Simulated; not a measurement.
This was printed by a script on the Python package of the program (0.2.0), for a convergence test of the k-point mesh of RbAuBr3, space group Pm-3m. What did the script look like? Use (first run): PBEsol, PAW, the default cutoff (420 eV here), 2×2×2 k-points, Fermi-Dirac smearing of 0.1 eV. The script varies mesh: (2, 2, 2), (3, 3, 3), (4, 4, 4), (5, 5, 5).

The script reads `rbaubr3.cif`:
```cif
data_RbAuBr3
_cell_length_a 5.436990
_cell_length_b 5.436990
_cell_length_c 5.436990
_cell_angle_alpha 90.00000
_cell_angle_beta 90.00000
_cell_angle_gamma 90.00000
_symmetry_space_group_name_H-M 'P 1'
_symmetry_Int_Tables_number 1
loop_
_symmetry_equiv_pos_as_xyz
'x, y, z'
loop_
_atom_site_label
_atom_site_type_symbol
_atom_site_fract_x
_atom_site_fract_y
_atom_site_fract_z
Rb1 Rb    0.500000    0.500000    0.500000
Au2 Au    0.000000    0.000000    0.000000
Br3 Br    0.500000    0.000000    0.000000
Br4 Br    0.000000    0.000000    0.500000
Br5 Br    0.000000    0.500000    0.000000
```

```console
$ python kconv.py
DeckWarning: basis.ecutwfc = 420 eV, auto-derived from the records' recommended cutoffs: set by Rb (normal level)
(2, 2, 2): -156.47 meV/atom
(3, 3, 3): +44.34 meV/atom
(4, 4, 4): +28.10 meV/atom
```
(Warnings from the package without file and line.)

The script that was run (others could print the same):

`kconv.py`:
```python
# -*- coding: utf-8 -*-
import csv

import dft as az
from ase.io import read

atoms = read("rbaubr3.cif")
system = az.Crystal.from_ase(atoms)

base = (
    system.calculation()
    .functional("pbesol")
    .pseudopotentials("paw")
    .occupations("fermi_dirac", width=0.1)
)

rows = []
for value in [(2, 2, 2), (3, 3, 3), (4, 4, 4), (5, 5, 5)]:
    report = base.kpoints(mesh=value).run().report
    rows.append((value, report["free_energy_ev"] / len(report["lattice"]["sites"]), report["n_iterations"], report["n_kpoints"]))

with open("kconv.csv", "w", newline="") as handle:
    writer = csv.writer(handle)
    writer.writerow(["mesh", "F/atom (eV)", "iterations", "k-points"])
    writer.writerows([round(v, 5) if isinstance(v, float) else v for v in row] for row in rows)

for row in rows[:-1]:
    shift = 1000 * (row[1] - rows[-1][1])
    print(f"{row[0]}: {shift:+.2f} meV/atom" + ("  (within 5 meV)" if abs(shift) < 5 else ""))
```

What to keep in mind:
- The cell holds an odd number of electrons and is run without spin, so a magnetic state may lie lower.
- Spin-orbit coupling, which matters for elements this heavy, is left out.
- This cell is a computed structure, which may not be the phase found in nature.
- Shifts are counted from the finest mesh, which is itself no proven limit.
- Cost: roughly 11 core-seconds.

(A comment or docstring line of the script was reworded after the run, the code is as it ran; lines on the test bed's own set-up are left out of the output.)
